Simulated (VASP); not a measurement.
The system is CeO2.

```xyz
3
Lattice="0.0000 2.7037 2.7037 2.7037 0.0000 2.7037 2.7037 2.7037 0.0000" Properties=species:S:1:pos:R:3 pbc="T T T"
Ce    0.0000    0.0000    0.0000
O     4.0555    4.0555    4.0555
O     1.3518    1.3518    1.3518
```

| Property | Result |
| --- | --- |
| Program | VASP 6.6.1 |
| Task | relaxation of cell and atoms |
| Functional | LDA |
| Potentials or basis | VASP PAW LDA potentials, release 64 (Ce, O) |
| Cutoff | 600 eV |
| k mesh | 8 × 8 × 8 |
| Occupations | gaussian, width 0.02 eV |
| Spin | collinear spin, ferromagnetic start |
| Starting moments | [1.0, 0.0, 0.0] μB |

At the start: pressure -4.9 GPa; volume 13.18 Å³/atom.

Q: Where does the relaxation end?

A: Over 3 steps the energy falls by 5.3 meV/atom and the volume is 12.84 Å³/atom (-2.5 %); space group Fm-3m (No. 225, to 0.05 Å); moment 0.00 μB per cell.

The path:
```
step  energy change (eV)  largest force (eV/Å)  pressure (GPa)  volume (Å³)
   1              0.0000                0.0000           -4.92        39.53
   2              0.0124                0.0000            7.34        37.26
   3             -0.0158                0.0000           -0.05        38.53
```

Final structure:
```
CELL_PARAMETERS angstrom
0.00000 2.68080 2.68080
2.68080 0.00000 2.68080
2.68080 2.68080 0.00000
ATOMIC_POSITIONS crystal
Ce 0.00000 0.00000 0.00000
O 0.75000 0.75000 0.75000
O 0.25000 0.25000 0.25000
```

The cell as given is a measured one (13.18 Å³/atom); LDA puts the equilibrium volume -2.5 % from it, thermal expansion not counted.

Caveat: the magnetic or orbital state may not be the lowest; without U or exact exchange the f levels are misplaced, which can shift volumes.

The LDA cell relaxation behind this (3 atoms in its input) needed 2.5 min of wall time on one MPI rank of AMD EPYC 9R14 (Zen 4). Command: `mpirun -np 1 vasp_std > vasp.out`. The host was shared with other jobs, which can slow a run.
